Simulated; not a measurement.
A first try at a dielectric-dependent hybrid calculation of C, space group Fd-3m, using the DFT code, driven from Python.

`ddh_c.py`
```python
import dft
import numpy as np
from pymatgen.core import Lattice, Structure
from pymatgen.io.ase import AseAtomsAdaptor


def count_gap(report):
    # lowest empty less highest filled band, counting bands; zero where they overlap
    return max(report.get('gap_by_band_count_ev') or 0.0, 0.0)

pmg_structure = Structure(
    Lattice([[0.0, 1.78337, 1.78337], [1.78337, 0.0, 1.78337], [1.78337, 1.78337, 0.0]]),
    ['C', 'C'],
    [
        [0.0, 0.0, 0.0],
        [0.25, 0.25, 0.25],
    ],
)
material = dft.Crystal.from_ase(AseAtomsAdaptor.get_atoms(pmg_structure))

job = material.calculation()
job = job.basis(16 * dft.Ha)
job = job.kpoints(6, 6, 6)
job = job.occupations('mp1')
job = job.band_table()
semilocal = job.functional('pbe').run().report
hybrid = job.functional(exchange='pbe', correlation='pbe', exact_fraction='inverse_dielectric').run().report
alpha = hybrid['hybrid']['exact_exchange_fraction']
print(f'fraction of exact exchange {alpha:.4f}, so eps_inf = {1 / alpha:.2f}')
print(f'gap by band count: {count_gap(semilocal):.3f} eV semilocal, {count_gap(hybrid):.3f} eV hybrid')
```

```console
$ python ddh_c.py
Traceback (most recent call last):
  File "ddh_c.py", line 24, in <module>
    job = job.occupations('mp1')
  ...
dft.errors.InputError: .occupations('mp1'): not one of fermi_dirac, gaussian, methfessel_paxton, cold, fixed, tetrahedron, tetrahedron_uncorrected, explicit  [scf.occupations.method]
$ echo $?
1
```
(Library frames cut from the traceback.)

Why does it end like this?

The fault: the smearing's name isn't one that the program knows. The correction:

```diff
--- before
+++ after
@@ -23,3 +23,3 @@
 job = job.kpoints(6, 6, 6)
-job = job.occupations('mp1')
+job = job.occupations('fixed')
 job = job.band_table()
```

The mended script runs so:

```console
$ python ddh_c.py
fraction of exact exchange 0.1711, so eps_inf = 5.84
gap by band count: 4.163 eV semilocal, 5.471 eV hybrid
```

The k-point mesh is coarse, and energy and stress weren't tested for convergence. Gaps and levels are Kohn-Sham values on a finite set of k-points. The gaps are those of a coarse mesh; the run finds the dielectric constant of the semilocal functional on meshes of its own. The whole script took 6.5 s on 1 thread of Arm Neoverse V2, on a shared host, peak memory 0.53 GiB.
